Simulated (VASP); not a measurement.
The system is NbIr.

```
Ir Nb
1.0
     2.85035    0.00000    0.00000
     0.00000    2.85035    0.00000
     0.00000    0.00000    3.86100
Ir Nb
1 1
Direct
  0.00000 0.00000 0.00000
  0.50000 0.50000 0.50000
```

| Property | Result |
| --- | --- |
| Program | VASP 6.6.1 |
| Task | relaxation of cell and atoms |
| Functional | PBE |
| Potentials or basis | VASP PAW PBE potentials, release 54 (Ir, Nb_pv) |
| Cutoff | 600 eV |
| k mesh | 9 × 9 × 7 |
| Occupations | fermi-dirac, width 0.05 eV |
| Spin | no spin polarisation |

At the start: pressure 8.7 GPa; volume 15.68 Å³/atom.

Task: Where does the relaxation end?

Result: Over 5 steps the energy falls by 13.6 meV/atom and the volume is 16.17 Å³/atom (+3.1 %); space group P4/mmm (No. 123, to 0.05 Å).

The path:
```csv
step,energy change (eV),largest force (eV/Å),pressure (GPa),volume (Å³)
1,0.0000,0.0000,8.70,31.37
2,0.1711,0.0000,-19.09,35.39
3,-0.0267,0.0000,-0.38,32.40
4,-0.0268,0.0000,-0.06,32.37
5,-0.0271,0.0000,0.00,32.35
```

Final structure:
```
Ir Nb
1.0
     2.87271    0.00000    0.00000
     0.00000    2.87271    0.00000
     0.00000    0.00000    3.91998
Ir Nb
1 1
Direct
  0.00000 0.00000 0.00000
  0.50000 0.50000 0.50000
```

Time and hardware: the PBE cell relaxation behind this (2 atoms in its input) took 44 s (wall time) on one MPI rank of Intel Xeon 6975P-C (Granite Rapids). Launch command: `mpirun -np 1 vasp_std > vasp.out`. The host was shared with other jobs.
